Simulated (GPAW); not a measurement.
# P2W (C2/m) in GPAW: single point with PBEsol

Aim: the single point of P2W with PBEsol.

Program: GPAW 26.7.0. These are calculated values, not measurements. Logs are shortened: lines on timing, memory, paths and dates and some standing lists are left out, and cuts for length are marked. The log counts tension as positive stress, the text compression.

**1. The structure**

The structure is monoclinic, space group C2/m (No. 12). Conventional cell: a = 8.500 Å, b = 3.168 Å, c = 7.466 Å, α = 90.00°, β = 119.37°, γ = 90.00°. W (site symmetry m) is surrounded by 8 P at 2.46 to 2.64 Å. Around P (site symmetry m) lie 5 W at 2.49 to 2.64 Å and 3 P at 2.76 to 2.78 Å. Around P (site symmetry m) lie 1 P at 2.19 Å and 3 W at 2.46 to 2.48 Å.

**2. Single point, PBEsol**

The input, run.py:

```python
from ase import Atoms
from ase.dft.bandgap import bandgap
from ase.io import write
from ase.units import GPa
from gpaw import GPAW, PW, setup_paths

setup_paths.insert(0, '.')

atoms = Atoms(['W', 'W', 'P', 'P', 'P', 'P'],
              cell=[[4.25, -1.584, 0.0],
                    [4.25, 1.584, 0.0],
                    [-3.6613405039, 0.0, 6.5065921737]],
              scaled_positions=[[0.1582, 0.1582, 0.7065],
                                [0.8418, 0.8418, 0.2935],
                                [0.4012, 0.4012, 0.6032],
                                [0.5988, 0.5988, 0.3968],
                                [0.862, 0.862, 0.9759],
                                [0.138, 0.138, 0.0241]],
              pbc=True)

calc = GPAW(mode=PW(450),
            xc='PBEsol',
            kpts={'size': (7, 7, 4), 'gamma': True},
            occupations={'name': 'fermi-dirac', 'width': 0.05},
            nbands=43,
            maxiter=120,
            txt='gpaw.txt')
atoms.calc = calc
energy = atoms.get_potential_energy()
forces = atoms.get_forces()
stress = atoms.get_stress()
calc.write('gs.gpw')
write('result.traj', atoms)
print(f'Energy: {energy:.6f} eV')
print('Forces (eV/A):')
print(forces.round(4))
print('Stress (GPa):', (stress / GPa).round(3))
print('Fermi level:', round(calc.get_fermi_level(), 4), 'eV')
print(f'Gap: {bandgap(calc)[0]:.4f} eV, direct: {bandgap(calc, direct=True)[0]:.4f} eV')
```

Potentials or basis: PAW data sets generated in the run's folder for this functional, pw.

Run with:

```sh
$ gpaw-setup -f PBEsol P W
$ OMP_NUM_THREADS=1 python run.py
```

gpaw.txt:

```text
__  _  _
 | _ |_)|_||  |
 |__||  | ||/\| - 26.7.0

Input parameters:
  mode=PW(ecut=450.00000000000006),
  kpts=MonkhorstPack(size=(7, 7, 4), gamma=True),
  maxiter=120,
  nbands=43,
  occupations=Occupations(name='fermi-dirac', width=0.05),
  xc=XC(name='PBEsol')

Diagonalizing LCAO Hamiltonian
Converting LCAO to pw mode

                   P

       W
             P
                   P
                         W

             P

Atoms  # Å, Bohr magnetons
|   | symbol |         x |         y |        z |    initial magnetic moments |
|---|--------|-----------|-----------|----------|-----------------------------|
| 0 |      W | -1.242037 |  0.000000 | 4.596907 | ( 0.0000,  0.0000,  0.0000) |
| 1 |      W |  6.080697 |  0.000000 | 1.909685 | ( 0.0000,  0.0000,  0.0000) |
| 2 |      P |  1.201679 |  0.000000 | 3.924776 | ( 0.0000,  0.0000,  0.0000) |
| 3 |      P |  3.636980 | -0.000000 | 2.581816 | ( 0.0000,  0.0000,  0.0000) |
| 4 |      P |  3.753898 |  0.000000 | 6.349783 | ( 0.0000,  0.0000,  0.0000) |
| 5 |      P |  1.084762 | -0.000000 | 0.156809 | ( 0.0000,  0.0000,  0.0000) |

Unit cell  # Å
| periodic |         x |         y |        z |  lengths |     angles |
|----------|-----------|-----------|----------|----------|------------|
|      yes |  4.250000 | -1.584000 | 0.000000 | 4.535588 | 117.356348 |
|      yes |  4.250000 |  1.584000 | 0.000000 | 4.535588 | 117.356348 |
|      yes | -3.661341 |  0.000000 | 6.506592 | 7.466000 |  40.881441 |

Number of symmetries: 4
Symmetry operations  # r_c * U_cc + t_c -> r_c
|   | kind |            matrix            |
|---|------|------------------------------|
| 0 |  E   |  1, 0, 0,  0, 1, 0,  0, 0, 1 |
| 1 |  σ   |  0, 1, 0,  1, 0, 0,  0, 0, 1 |
| 2 |  C2  |  0,-1, 0, -1, 0, 0,  0, 0,-1 |
| 3 |  i   | -1, 0, 0,  0,-1, 0,  0, 0,-1 |

BZ-sampling:
  Number of BZ points: 196
  Number of IBZ points: 60

  Monkhorst-Pack size: [7, 7, 4]
  Monkhorst-Pack shift: [0.0, 0.0, 0.125]

K-points  # in reciprocal-cell coordinates
|     |                                coordinates |     weight |
|-----|--------------------------------------------|------------|
|   0 | (  0.00000000,   0.00000000,   0.00000000) | 0.00510204 |
|   1 | (  0.00000000,   0.00000000,   0.25000000) | 0.01020408 |
|   2 | (  0.00000000,   0.00000000,   0.50000000) | 0.00510204 |
|   3 | (  0.14285714,  -0.14285714,   0.00000000) | 0.01020408 |
|   4 | (  0.14285714,  -0.14285714,   0.25000000) | 0.02040816 |
|   5 | (  0.14285714,  -0.14285714,   0.50000000) | 0.01020408 |
|   6 | (  0.14285714,   0.00000000,  -0.25000000) | 0.02040816 |
|   7 | (  0.14285714,   0.00000000,   0.00000000) | 0.02040816 |
|   8 | (  0.14285714,   0.00000000,   0.25000000) | 0.02040816 |
|   9 | (  0.14285714,   0.00000000,   0.50000000) | 0.02040816 |
| ... |                                            |            |
|  59 | (  0.42857143,   0.42857143,   0.50000000) | 0.01020408 |

Plane wave coefficients: 1924
Cutoff: 450.00000000000006 eV

Spin-components: 1 (collinear spins)
Bands:           43
Projectors:      32
Spin-degeneracy: 2
Datatype:        complex128

Parallelization:
  kpt:    1
  domain: 1
  band:   1

Density:
  Valence electrons: 48.0
  Components: 1
  Grid points: [24 24 40]
  Charge: 0.0  # |e|

Potential:
  Grid points: [24 24 40]

species:
  W:
    name:    Tungsten
    Z:       74.0
    valence: 14
    core:    60
    charge:  0.0  # [|e|]
    compensation charges:
      type: gauss
      rc: 0.40  # [Å]
      lmax: 2
    cutoffs:
      filter: 2.36  # [Å]
      core: 3.02  # [Å]
    projectors
    | kind |    occ | energy [eV] | rcut [Å] |
    |------|--------|-------------|----------|
    |   5s |  2.000 |     -78.864 |    1.344 |
    |   6s |  2.000 |      -5.730 |    1.344 |
    |   5p |  6.000 |     -43.252 |    1.355 |
    |   6p |  0.000 |      -1.338 |    1.355 |
    |   5d |  4.000 |      -4.526 |    1.228 |
    |    d |        |      22.686 |    1.228 |

    Using partial waves for W as LCAO basis

  P:
    name:    Phosphorus
    Z:       15.0
    valence: 5
    core:    10
    charge:  0.0  # [|e|]
    compensation charges:
      type: gauss
      rc: 0.30  # [Å]
      lmax: 2
    cutoffs:
      filter: 1.69  # [Å]
      core: 1.81  # [Å]
    projectors
    | kind |    occ | energy [eV] | rcut [Å] |
    |------|--------|-------------|----------|
    |   3s |  2.000 |     -13.916 |    0.953 |
    |   3p |  3.000 |      -5.479 |    0.953 |
    |    s |        |      13.296 |    0.953 |
    |    p |        |      21.732 |    0.953 |
    |    d |        |       0.000 |    0.953 |

    Using partial waves for P as LCAO basis

Reference energy: -914433.109319  # eV

eigensolver:
  PPCG
  Converge bands: occupied
  niter=2

density mixing:
  MSR1-Mixer
  Pratt-step length: 0.05
  Maximum mixing coefficient: 0.75
  Old densities: 10
  SVD Regularization: 0.005
  Good broyden scale: 1.0
  Trust region scale: 1.0
  Backstep threshold: 4.0
  History deletion threshold: 6.0
  Fourier metric: weight=20.0, sigma=0.015

occupation numbers:
  Fermi-Dirac:
    width: 0.0500  # eV

poisson solver:
  ecut: 3600.0000000000005  # eV

xc functional:
  name: PBEsol with 2 nearest neighbor stencil

convergence criteria:
- Maximum [total energy] change in last 3 cyles: 0.0005 eV / valence electron
- Maximum integral of absolute [dens]ity change: 0.0001 electrons / valence electron
- Maximum integral of absolute [eigenst]ate change: 4e-08 eV^2 / valence electron
maximum number of iterations: 120

SCF iterations
|iter     | |      energy | eigst |  dens |
|---------|-|-------------|-------|-------|
|iter:   1| |  -50.683590 | +0.33 |       |
|iter:   2| |  -50.926619 | -1.71 | -1.20 |
|iter:   3| |  -54.314899 | -0.88 | -1.21 |
|iter:   4| |  -51.468951 | -0.82 | -0.99 |
|iter:   5| |  -50.625373 | -1.77 | -1.31 |
|iter:   6| |  -50.615537 | -3.03 | -1.78 |
|iter:   7| |  -50.610269c| -3.69 | -2.27 |
|iter:   8| |  -50.610188c| -4.64 | -2.70 |
|iter:   9| |  -50.610180c| -5.88 | -3.26 |
|iter:  10| |  -50.610181c| -6.65 | -3.73 |
|iter:  11| |  -50.610179c| -8.07c| -4.42c|

Converged in 11 steps
Energy contributions relative to reference atoms: (reference = -914433.109319)

Energy contributions:
  Kinetic:          34.943430
  Coulomb:         -32.400188
  Zero:             -0.195784
  External:          0.000000
  Xc:              -52.950406
  Entropy:          -0.014461
  Spinorbit:         0.000000
  ----------------------------
  Free energy:     -50.617410
  Extrapolated:    -50.610179

dipole moment: (0.000017, -0.000000, 0.000022)  # |e|*Ang

Fermi level: 11.868
Eigenvalues  # (at kpt = [0.000, 0.000, 0.000])
| band index |      eig [eV] | occ [0-2] |
|------------|---------------|-----------|
|          0 |       -62.130 |     2.000 |
|        ... |               |           |
|         16 |         8.275 |     2.000 |
|         17 |         8.283 |     2.000 |
|         18 |         8.566 |     2.000 |
|         19 |         8.863 |     2.000 |
|         20 |         9.542 |     2.000 |
|         21 |         9.702 |     2.000 |
[... 8 lines left out ...]
|         30 |        16.386 |     0.000 |
|         31 |        16.410 |     0.000 |
|        ... |               |           |
|         42 |        22.472 |     0.000 |

No gap
No difference between direct/indirect transitions

Forces  # eV/Ang
|        x |       y |        z |
|----------|---------|----------|
|  0.00901 | 0.00000 | -0.06528 |  # W    0
| -0.00901 | 0.00000 |  0.06528 |  # W    1
| -0.08350 | 0.00000 | -0.14467 |  # P    2
|  0.08350 | 0.00000 |  0.14467 |  # P    3
| -0.10901 | 0.00000 | -0.06044 |  # P    4
|  0.10901 | 0.00000 |  0.06044 |  # P    5

Stress tensor  # eV/Ang^3
|         x |         y |         z |
|-----------|-----------|-----------|
|  0.013809 | -0.000000 | -0.001153 |
| -0.000000 |  0.013770 |  0.000000 |
| -0.001153 |  0.000000 |  0.012137 |

# Writing to gs.gpw (mode='')
```

Wall time 2.8 min (1 thread of Arm Neoverse V1, shared host); peak memory 0.27 GiB.

What came out:

- Free energy: -50.6174 eV
- Pressure: -2.1 GPa
- Largest force: 0.167 eV/Å
- Band gap on the k mesh: none (metal or under the smearing width)

Forces on the atoms (eV/Å):
```
W    0.009  0.000 -0.065
W   -0.009  0.000  0.065
P   -0.084  0.000 -0.145
P    0.084  0.000  0.145
P   -0.109  0.000 -0.060
P    0.109  0.000  0.060
```

Stress tensor (GPa, compression positive):
```
-2.21  0.00  0.18
 0.00 -2.21  0.00
 0.18  0.00 -1.94
```

Levels at points of the mesh, in eV from the Fermi level:
```tsv
k point	band 20	band 21	band 22	band 23	band 24	band 25	band 26	band 27	band 28	band 29
(0.00, 0.00, 0.00)	-3.01	-2.33	-2.17	-1.75	-0.33	0.42	1.02	1.75	2.94	3.62
(0.00, 0.00, 0.50)	-3.02	-2.96	-1.55	-1.49	-1.05	1.47	1.69	2.04	2.27	2.55
```

Caveat: the cutoff is short for stress and forces, so pressures can be off by a GPa or more. The run has no spin-orbit coupling, so splittings on W are missing.
